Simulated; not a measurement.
Crystal: NiTe2 (Melonite).

```
CELL_PARAMETERS angstrom
3.86100 0.00000 0.00000
-1.93050 3.34372 0.00000
0.00000 0.00000 5.29700
ATOMIC_POSITIONS crystal
Te 0.66667 0.33333 0.75000
Te 0.33333 0.66667 0.25000
Ni 0.00000 0.00000 0.00000
```

Base run:

| Item | Value |
| --- | --- |
| Program | unnamed code |
| Functional | revPBE |
| Potentials or basis | built-in PAW |
| Cutoff | 420 eV (not typed: the program's choice for these potentials) |
| k mesh | 8 × 8 × 5 |
| Occupations | fermi-dirac, width 0.05 eV |
| Spin | collinear spin, ferromagnetic start |
| Starting moments | [0.0, 0.0, 1.0] μB |

Its results: band gap on the k mesh none (metal or under the smearing width); pressure 2.6 GPa; net moment 0.00 μB per cell; largest force 0.028 eV/Å.

**Question.** The run is repeated on the same cell with these changes: functional from revPBE to BLYP. What comes out?

**Answer.** Band gap on the k mesh none (metal or under the smearing width); pressure 7.1 GPa; net moment 0.00 μB per cell; largest force 0.194 eV/Å.

Caveats: spin-orbit coupling is left out, which moves the levels of the heavy elements; the PAW data sets come from PBE, with cores solved anew for the run's functional, which leaves a small shift of forces and pressure; the starting moments weren't kept.

Wall-clock times with 3 atoms in the input: BLYP band structure, 5.7 s; revPBE band structure, 5.9 s. They ran on 2 threads of AMD EPYC 9R45 (Zen 5). The times give a sense of scale, and aren't a controlled comparison. The hosts were shared, so the times are rough. The program was a development build.
